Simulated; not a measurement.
# Te2W (Pmn2_1): further runs

Runs on Te2W. Level: LDA. Tasks: single point, equation of state.

All numbers are computed with an electronic-structure code; they aren't measurements. Logs are shortened: lines on timing, memory, paths and dates and some standing lists are left out, and cuts for length are marked.

## 1. The structure

It takes space group Pmn2_1 (No. 31, orthorhombic). Conventional cell: a = 3.496 Å, b = 6.282 Å, c = 14.070 Å, α = 90.00°, β = 90.00°, γ = 90.00°. Around W (site symmetry m) lie 6 Te at 2.71 to 2.82 Å and 2 W at 2.86 Å. W (site symmetry m) is surrounded by 6 Te at 2.71 to 2.82 Å and 2 W at 2.86 Å. Te (site symmetry m) has 3 W at 2.71 to 2.72 Å as nearest neighbours. Te (site symmetry m) has 3 W at 2.81 Å as nearest neighbours. Te (site symmetry m) has 3 W at 2.71 Å as nearest neighbours. Around Te (site symmetry m) lie 3 W at 2.82 Å.

## 2. Single point, LDA, 24.21 Å³/atom (volume scaled by 0.94)

input.yaml reads:

```yaml
crystal:
  lattice:
    - [3.4246330361, 0.0, 0.0]
    - [0.0, 6.153759935, 0.0]
    - [0.0, 0.0, 13.7827765496]
  atoms:
    - { symbol: W, position: [0.0, 0.9005, 0.5] }
    - { symbol: W, position: [0.5, 0.0995, 0.0] }
    - { symbol: W, position: [0.5, 0.5414, 0.5149] }
    - { symbol: W, position: [0.0, 0.4586, 0.0149] }
    - { symbol: Te, position: [0.5, 0.8002, 0.36] }
    - { symbol: Te, position: [0.0, 0.1998, 0.86] }
    - { symbol: Te, position: [0.0, 0.8517, 0.1107] }
    - { symbol: Te, position: [0.5, 0.1483, 0.6107] }
    - { symbol: Te, position: [0.5, 0.3559, 0.1551] }
    - { symbol: Te, position: [0.0, 0.6441, 0.6551] }
    - { symbol: Te, position: [0.0, 0.2941, 0.4035] }
    - { symbol: Te, position: [0.5, 0.7059, 0.9035] }
hamiltonian:
  xc: lda
  pseudopotentials: { kind: paw }
kpoints:
  mp_grid: { grid: [8, 5, 2] }
scf:
  occupations: { method: fermi_dirac, width: 0.05 }
output:
  forces: true
  stress: true
  eigenvalues: true
```

Potentials or basis: built-in PAW.

Started as:

```sh
$ dft run input.yaml --threads 2 --pin off --max-ram 5120MiB --backend cpu --events-out ev --progress --plain --runs-dir out
```

The program printed:

```text
Warning: RAYON_NUM_THREADS=2 ignored (pool sized by the plan → 2); use --threads N
Engine: dft, aarch64-unknown-linux-gnu
Pseudopotentials: kind: paw
Pseudopotential: W, paw, valence charge 14, recommended cutoff 420 eV (normal), W.paw
Pseudopotential: Te, paw, valence charge 16, recommended cutoff 420 eV (normal), Te.paw
Functional definition: SPW92
  exchange = slater_x
  correlation = pw_c
Crystal: 12 atoms, lattice volume = 290.463 Å³
Basis set: ecut = 420 eV, 5689 PW (Γ)
Bands: 111, of which v1, the nominal top of the filled ones, is band 92 counted from 1 (91 counted from 0)
Symmetry: 4 space group operations
Space group: Pmn21 (ITA 31), of the structure as read, at distance tolerance 6.6e-5 Å
k-points: 30 of 80
Non-local potential: W, projectors of the file, l = 0: 3, l = 1: 2, l = 2: 2, l = 3: 1
Non-local potential: Te, projectors of the file, l = 0: 2, l = 1: 2, l = 2: 2, l = 3: 2
PAW form: soft (Blöchl's): semilocal exchange-correlation on the pseudo side does not see the compensation charge
PAW frozen core: W, regenerated for the run's functional, and the local potential with it (the file was generated under x = pbe(κ = 0.804, μ = 0.2195149727645171), c = pbe(β = 0.06672455060314922))
PAW frozen core: Te, regenerated for the run's functional, and the local potential with it (the file was generated under x = pbe(κ = 0.804, μ = 0.2195149727645171), c = pbe(β = 0.06672455060314922))
PAW one-centre angular grid: W, 590 points (default); XC on 64 Gauss nodes
PAW one-centre angular grid: Te, 590 points (default); XC on 64 Gauss nodes
Initial density: superposition of atomic densities (neutral atoms: chi_scale 0, normalization atom), corrected by the library's trained network
Initial wavefunctions: pseudopotential atomic-orbital guess
Functional: x = slater, c = lda
SCF iter   1: F=—  HF=-95138.219981 eV  |F-HF|=—  |Δ(HF+E_count)|=         —  Δρ=6.44e-3  dr2=5.21e-2  ethr=1.77e-3  ⟨swp⟩=6.1  Hψ=14079  notcnv=0  defer=21
preconditioner: auto → LDOS  [metal: Δε(μ)=0.061 eV  Ē_g=7.862 eV  σ=0.050 eV  W_gap=0.29  n_scr=88 (ndim 8)  ℏωp=18.5 eV  f_vac=0.025  D(μ)=2.48/eV (n_scr^D=10)  β→1.0]
SCF iter   2: F=—  HF=-95138.215025 eV  |F-HF|=—  |Δ(HF+E_count)|=   4.96e-3  Δρ=2.20e-3  dr2=3.43e-2  ethr=2.83e-5  ⟨swp⟩=2.2  Hψ=6695  notcnv=0  defer=279
SCF iter   3: F=—  HF=-95138.212108 eV  |F-HF|=—  |Δ(HF+E_count)|=   2.92e-3  Δρ=1.56e-3  dr2=3.07e-2  ethr=1.86e-5  ⟨swp⟩=2.0  Hψ=5622  notcnv=0  defer=279
SCF iter   4: F=—  HF=-95138.208703 eV  |F-HF|=—  |Δ(HF+E_count)|=   3.40e-3  Δρ=6.79e-4  dr2=4.36e-3  ethr=1.67e-5  ⟨swp⟩=1.9  Hψ=3403  notcnv=0  defer=279
SCF iter   5: F=—  HF=-95138.208009 eV  |F-HF|=—  |Δ(HF+E_count)|=   6.95e-4  Δρ=1.68e-4  dr2=3.01e-4  ethr=2.37e-6  ⟨swp⟩=2.0  Hψ=3643  notcnv=0  defer=279
SCF iter   6: F=—  HF=-95138.207963 eV  |F-HF|=—  |Δ(HF+E_count)|=   4.59e-5  Δρ=2.90e-5  dr2=6.06e-6  ethr=1.64e-7  ⟨swp⟩=2.0  Hψ=3857  notcnv=0  defer=279
SCF iter   7: F=—  HF=-95138.208050 eV  |F-HF|=—  |Δ(HF+E_count)|=   8.75e-5  Δρ=7.03e-6  dr2=3.03e-7  ethr=3.29e-9  ⟨swp⟩=2.1  Hψ=4303  notcnv=0  defer=267
SCF iter   8: F=-95138.208050 eV  HF=-95138.208050 eV  |F-HF|=8.00e-9  |Δ(HF+E_count)|=   2.50e-8  Δρ=1.86e-6  dr2=1.28e-8  ethr=5.43e-11  ⟨swp⟩=11.2  Hψ=14793  notcnv=0
SCF 1 converged in 8 iterations: F = -95138.208050 eV  dr2 = 1.28e-8
SCF converged after 8 iterations
Free energy (F): -95138.208050 eV
Harris-Foulkes:  -95138.208050 eV  (|F-HF|=8.00e-9)
Internal energy: -95138.186782 eV  (E = F + TS)
E sigma→0 (E₀):  -95138.197416 eV
Entropy (-TS):   -0.021268 eV (-1.772 meV/atom)
Fermi energy:    13.429061 eV
--- Per-component energies (eV) ---
  E_band       = -2361.523311
  E_kinetic    = 3284.476118
  E_local      = -14311.787918  (includes V_loc(G=0)·N_el)
  E_nonlocal   = -2405.391151
  E_hartree    = 8234.938282
  E_xc         = -2062.102268
  E_vxc        = -1809.273998  (∫ρ·V_xc dr)
  E_paw        = -69324.721845  (= ΣΔE_a)
  E_vpaw       = -3589.417542  (= ΣTr[D̂ρ^β])
  E_aug_tail   = -0.001856  (compensation charges beyond the density's cutoff)
  E_ewald      = -18560.158044
  E_core_change = 6.561901  (= ΣΔE_core)
  E_smearing   = -0.021268  (= −TS)
  E_closure    = 0.000000  (closes the sum)
  Σ components = -95138.208050   (vs F -95138.208050, Δ=0.00e0)
--- Forces (eV/Å), atoms counted from 1 ---
  atom   1  W      0.00000000     0.04421174     0.01470889
  atom   2  W     -0.00000000    -0.04421174     0.01470889
  atom   3  W     -0.00000000    -0.00715316    -0.02112627
  atom   4  W      0.00000000     0.00715316    -0.02112627
  atom   5  Te    -0.00000000     0.03085253    -0.71008957
  atom   6  Te    -0.00000000    -0.03085253    -0.71008957
  atom   7  Te     0.00000000    -0.00941109     0.31798055
  atom   8  Te     0.00000000     0.00941109     0.31798055
  atom   9  Te     0.00000000     0.05488795     0.67301311
  atom  10  Te     0.00000000    -0.05488795     0.67301311
  atom  11  Te    -0.00000000    -0.02776927    -0.27449278
  atom  12  Te    -0.00000000     0.02776927    -0.27449278
  max |Σ_I F_I| component: 1.22e-5 eV/Å
--- Stress (GPa, compression-positive) ---
        3.028054      -0.000000       0.000000
       -0.000000       3.799578      -0.000000
        0.000000      -0.000000       4.010114
  P = ⅓ Tr σ = 3.6126 GPa (36.126 kbar)
--- Band table (eV; the first three rows and the last of 30) ---
  k-point 0: bands = ["-60.5975", "-60.5975", "-60.5521", "-60.5521", "-25.0690", "-25.0690", "-25.0256", "-25.0256", "-24.9531", "-24.9530", "-24.8594", "-24.8594", "-24.8021", "-24.8021", "-24.6118", "-24.6117", "-23.5849", "-23.5843", "-23.5716", "-23.5711", "-23.5656", "-23.5655", "-23.5544", "-23.5544", "-23.5474", "-23.5470", "-23.5343", "-23.5325", "-23.5300", "-23.5298", "-23.5243", "-23.5242", "-23.5136", "-23.5134", "-23.4978", "-23.4962", "-23.4284", "-23.4283", "-23.4165", "-23.4164", "-23.4080", "-23.4078", "-23.3954", "-23.3953", "-23.3681", "-23.3680", "-23.3524", "-23.3523", "-23.3252", "-23.3251", "-23.3226", "-23.3223", "-23.3110", "-23.3109", "-23.3068", "-23.3067", "-0.5235", "-0.2585", "0.6898", "1.1789", "1.7751", "1.9341", "1.9666", "2.1488", "6.6860", "6.7754", "6.9744", "7.8520", "8.0330", "8.2941", "8.7126", "8.8368", "9.5754", "10.4710", "10.4798", "10.5584", "10.6271", "10.6514", "10.8906", "11.1061", "11.4109", "11.4851", "11.8521", "12.0944", "12.3968", "12.5957", "12.7584", "12.8714", "13.0604", "13.2803", "13.3369", "13.4210", "14.2501", "14.3873", "14.6008", "14.6337", "14.7831", "15.5100", "15.6031", "15.8989", "16.0208", "16.1538", "16.6462", "16.8346", "17.0027", "17.2801", "17.3000", "17.4993", "17.8180", "18.0612", "18.1985"]
  k-point 1: bands = ["-60.5975", "-60.5975", "-60.5521", "-60.5521", "-25.0690", "-25.0690", "-25.0256", "-25.0256", "-24.9531", "-24.9531", "-24.8594", "-24.8594", "-24.8021", "-24.8021", "-24.6118", "-24.6118", "-23.5846", "-23.5846", "-23.5714", "-23.5714", "-23.5656", "-23.5656", "-23.5544", "-23.5544", "-23.5472", "-23.5472", "-23.5334", "-23.5334", "-23.5299", "-23.5299", "-23.5242", "-23.5242", "-23.5135", "-23.5135", "-23.4970", "-23.4970", "-23.4283", "-23.4283", "-23.4165", "-23.4165", "-23.4079", "-23.4079", "-23.3953", "-23.3953", "-23.3680", "-23.3680", "-23.3524", "-23.3524", "-23.3252", "-23.3252", "-23.3224", "-23.3224", "-23.3109", "-23.3109", "-23.3068", "-23.3068", "-0.4118", "-0.4118", "0.9541", "0.9541", "1.7981", "1.7981", "2.1122", "2.1122", "6.8208", "6.8208", "7.2371", "7.2371", "8.0667", "8.0667", "8.9087", "8.9087", "10.1675", "10.1675", "10.5129", "10.5129", "10.6393", "10.6393", "10.8767", "10.8767", "11.4885", "11.4885", "11.9106", "11.9106", "12.5865", "12.5865", "12.6857", "12.6857", "13.3120", "13.3120", "13.3363", "13.3363", "14.2938", "14.2938", "14.7088", "14.7088", "15.0697", "15.0697", "15.6685", "15.6685", "15.9509", "15.9509", "17.1013", "17.1013", "17.2072", "17.2072", "17.2175", "17.2175", "18.0404", "18.0404", "18.2358"]
  k-point 2: bands = ["-60.5974", "-60.5974", "-60.5521", "-60.5521", "-25.0717", "-25.0716", "-25.0259", "-25.0259", "-24.9533", "-24.9533", "-24.8585", "-24.8585", "-24.8017", "-24.8017", "-24.6078", "-24.6078", "-23.5847", "-23.5841", "-23.5715", "-23.5711", "-23.5655", "-23.5654", "-23.5544", "-23.5544", "-23.5474", "-23.5470", "-23.5341", "-23.5325", "-23.5301", "-23.5299", "-23.5243", "-23.5243", "-23.5137", "-23.5135", "-23.4974", "-23.4958", "-23.4285", "-23.4285", "-23.4166", "-23.4166", "-23.4081", "-23.4078", "-23.3956", "-23.3955", "-23.3680", "-23.3679", "-23.3525", "-23.3524", "-23.3254", "-23.3253", "-23.3233", "-23.3231", "-23.3121", "-23.3120", "-23.3074", "-23.3073", "-0.3735", "-0.1074", "0.7672", "1.1781", "1.4433", "1.6230", "1.8912", "2.1298", "6.5658", "7.0126", "7.6676", "7.8838", "8.3083", "8.3738", "8.6247", "9.0403", "9.6437", "10.1190", "10.5272", "10.5931", "10.7612", "10.7722", "10.7749", "10.8071", "11.2850", "11.3654", "11.8865", "12.0786", "12.3938", "12.5238", "12.6335", "12.7396", "13.0193", "13.0210", "13.1291", "13.3514", "13.9485", "14.1693", "14.4669", "14.5574", "14.6640", "15.4117", "15.4880", "16.1672", "16.1816", "16.2910", "16.8367", "16.8813", "16.9461", "17.1797", "17.4896", "17.5446", "17.6801", "17.9269", "18.3771"]
  k-point 29: bands = ["-60.5720", "-60.5720", "-60.5718", "-60.5718", "-25.1430", "-25.1430", "-25.1372", "-25.1372", "-24.9332", "-24.9332", "-24.9278", "-24.9278", "-24.6945", "-24.6945", "-24.6916", "-24.6916", "-23.5711", "-23.5711", "-23.5650", "-23.5650", "-23.5581", "-23.5581", "-23.5545", "-23.5545", "-23.5425", "-23.5425", "-23.5374", "-23.5374", "-23.5176", "-23.5176", "-23.5078", "-23.5078", "-23.5062", "-23.5062", "-23.5012", "-23.5012", "-23.4039", "-23.4039", "-23.4008", "-23.4008", "-23.3927", "-23.3927", "-23.3890", "-23.3890", "-23.3714", "-23.3714", "-23.3618", "-23.3618", "-23.3219", "-23.3219", "-23.3174", "-23.3174", "-23.3120", "-23.3120", "-23.3085", "-23.3085", "1.9004", "1.9004", "1.9811", "1.9811", "2.4184", "2.4184", "2.4398", "2.4398", "6.7417", "6.7417", "6.7914", "6.7914", "8.0673", "8.0673", "8.1134", "8.1134", "9.4042", "9.4042", "9.6425", "9.6425", "10.2660", "10.2660", "10.5883", "10.5883", "10.7228", "10.7228", "10.9886", "10.9886", "11.3670", "11.3670", "11.4184", "11.4184", "12.1399", "12.1399", "12.2196", "12.2196", "14.7519", "14.7519", "14.8853", "14.8853", "15.2529", "15.2529", "15.4349", "15.4349", "15.7273", "15.7273", "16.1196", "16.1196", "17.0223", "17.0223", "17.4779", "17.4779", "17.6842", "17.6842", "17.8873"]
```

It took 53 s on 2 threads of Arm Neoverse V1, shared host; peak memory 1 GiB.

Results:

* Free energy: -95138.2081 eV
* Pressure: 3.6 GPa
* Largest force: 0.711 eV/Å
* Band gap on the k mesh: none (metal or under the smearing width)

Caveat: the PAW data sets come from PBE, with cores solved anew for the run's functional, which leaves a small shift of forces and pressure.

## 3. Single point, LDA, 24.72 Å³/atom (volume scaled by 0.96)

Changes to input.yaml since step 2:

```diff
@@ -2,5 +2,5 @@
   lattice:
-    - [3.4246330361, 0.0, 0.0]
-    - [0.0, 6.153759935, 0.0]
-    - [0.0, 0.0, 13.7827765496]
+    - [3.4487509647, 0.0, 0.0]
+    - [0.0, 6.1970977004, 0.0]
+    - [0.0, 0.0, 13.8798415543]
   atoms:
```

Potentials or basis: built-in PAW.

Started as:

```sh
$ dft run input.yaml --threads 2 --pin off --max-ram 5120MiB --backend cpu --events-out ev --progress --plain --runs-dir out
```

Wall time 54 s (2 threads of Arm Neoverse V1, shared host); peak memory 1 GiB.

Results (log left out):

```yaml
Free_energy: -95138.2953 eV
Pressure: 1.0 GPa
Largest_force: 0.324 eV/Å
Band_gap_on_the_k_mesh: none (metal or under the smearing width)
```

Caveat: the PAW data sets come from PBE, with cores solved anew for the run's functional, which leaves a small shift of forces and pressure.

## 4. Single point, LDA, 25.24 Å³/atom (volume scaled by 0.98)

Changes to input.yaml since step 3:

```diff
@@ -2,5 +2,5 @@
   lattice:
-    - [3.4487509647, 0.0, 0.0]
-    - [0.0, 6.1970977004, 0.0]
-    - [0.0, 0.0, 13.8798415543]
+    - [3.4725362058, 0.0, 0.0]
+    - [0.0, 6.2398376558, 0.0]
+    - [0.0, 0.0, 13.9755676245]
   atoms:
```

Started as:

```sh
$ dft run input.yaml --threads 2 --pin off --max-ram 5120MiB --backend cpu --events-out ev --progress --plain --runs-dir out
```

Wall time 55 s (2 threads of Arm Neoverse V1, shared host); peak memory 1 GiB.

Results (log left out):

```yaml
Free_energy: -95138.2856 eV
Pressure: -1.4 GPa
Largest_force: 0.204 eV/Å
Band_gap_on_the_k_mesh: none (metal or under the smearing width)
```

Caveat: the PAW data sets come from PBE, with cores solved anew for the run's functional, which leaves a small shift of forces and pressure.

## 5. Single point, LDA, 25.75 Å³/atom

Changes to input.yaml since step 4:

```diff
@@ -2,5 +2,5 @@
   lattice:
-    - [3.4725362058, 0.0, 0.0]
-    - [0.0, 6.2398376558, 0.0]
-    - [0.0, 0.0, 13.9755676245]
+    - [3.496, 0.0, 0.0]
+    - [0.0, 6.282, 0.0]
+    - [0.0, 0.0, 14.07]
   atoms:
```

Started as:

```sh
$ dft run input.yaml --threads 2 --pin off --max-ram 5120MiB --backend cpu --events-out ev --progress --plain --runs-dir out
```

Run time: 58 s. Hardware: 2 threads of Arm Neoverse V1, shared host; peak memory 1 GiB.

It converged, with:

* Free energy: -95138.1894 eV
* Pressure: -3.5 GPa
* Largest force: 0.393 eV/Å
* Band gap on the k mesh: none (metal or under the smearing width)

Caveat: the PAW data sets come from PBE, with cores solved anew for the run's functional, which leaves a small shift of forces and pressure.

## 6. Single point, LDA, 26.27 Å³/atom (volume scaled by 1.02)

Changes to input.yaml since step 5:

```diff
@@ -2,5 +2,5 @@
   lattice:
-    - [3.496, 0.0, 0.0]
-    - [0.0, 6.282, 0.0]
-    - [0.0, 0.0, 14.07]
+    - [3.5191529926, 0.0, 0.0]
+    - [0.0, 6.3236038615, 0.0]
+    - [0.0, 0.0, 14.1631815235]
   atoms:
```

Potentials or basis: built-in PAW.

Started as:

```sh
$ dft run input.yaml --threads 2 --pin off --max-ram 5120MiB --backend cpu --events-out ev --progress --plain --runs-dir out
```

It took 59 s on 2 threads of Arm Neoverse V1, shared host; peak memory 1.1 GiB.

The run converged. Its results:

```
Free energy            : -95138.0160 eV
Pressure               : -5.4 GPa
Largest force          : 0.692 eV/Å
Band gap on the k mesh : none (metal or under the smearing width)
```

Caveat: the PAW data sets come from PBE, with cores solved anew for the run's functional, which leaves a small shift of forces and pressure.

## 7. Single point, LDA, 26.78 Å³/atom (volume scaled by 1.04)

Changes to input.yaml since step 6:

```diff
@@ -2,5 +2,5 @@
   lattice:
-    - [3.5191529926, 0.0, 0.0]
-    - [0.0, 6.3236038615, 0.0]
-    - [0.0, 0.0, 14.1631815235]
+    - [3.5420052758, 0.0, 0.0]
+    - [0.0, 6.3646673748, 0.0]
+    - [0.0, 0.0, 14.2551528117]
   atoms:
```

Started as:

```sh
$ dft run input.yaml --threads 2 --pin off --max-ram 5120MiB --backend cpu --events-out ev --progress --plain --runs-dir out
```

Run time: 60 s. Hardware: 2 threads of Arm Neoverse V1, shared host; peak memory 1.1 GiB.

It converged, with:

```
Free energy            : -95137.7738 eV
Pressure               : -7.1 GPa
Largest force          : 0.968 eV/Å
Band gap on the k mesh : none (metal or under the smearing width)
```

Caveat: the PAW data sets come from PBE, with cores solved anew for the run's functional, which leaves a small shift of forces and pressure.

## 8. Single point, LDA, 27.30 Å³/atom (volume scaled by 1.06)

Changes to input.yaml since step 7:

```diff
@@ -2,5 +2,5 @@
   lattice:
-    - [3.5420052758, 0.0, 0.0]
-    - [0.0, 6.3646673748, 0.0]
-    - [0.0, 0.0, 14.2551528117]
+    - [3.5645664272, 0.0, 0.0]
+    - [0.0, 6.4052077505, 0.0]
+    - [0.0, 0.0, 14.3459524115]
   atoms:
```

Started as:

```sh
$ dft run input.yaml --threads 2 --pin off --max-ram 5120MiB --backend cpu --events-out ev --progress --plain --runs-dir out
```

Run time: 59 s. Hardware: 2 threads of Arm Neoverse V1, shared host; peak memory 1.1 GiB.

The run converged. Its results:

```yaml
Free_energy: -95137.4701 eV
Pressure: -8.6 GPa
Largest_force: 1.223 eV/Å
Band_gap_on_the_k_mesh: none (metal or under the smearing width)
```

Caveat: the PAW data sets come from PBE, with cores solved anew for the run's functional, which leaves a small shift of forces and pressure; forces of over 1 eV/Å show positions far from the minimum, so gaps and moduli don't describe the material at rest.

## 9. Equation of state, LDA

Potentials or basis: built-in PAW.

No new run: the results of the series are fitted here.

What came out:

- Equilibrium volume: 24.92 Å³/atom
- Bulk modulus at fixed shape and positions: 116 GPa
- Pressure derivative of the bulk modulus: 4.5

Energy against volume, from the lowest point:
```tsv
volume (Å³/atom)	energy (meV/atom)
24.205	7.27
24.720	0.00
25.235	0.81
25.750	8.82
26.265	23.27
26.780	43.46
27.295	68.76
```

Caveat: the cell was scaled at fixed shape and fractional positions, which overstates the stiffness of a crystal with free parameters, most of all of layers and chains.
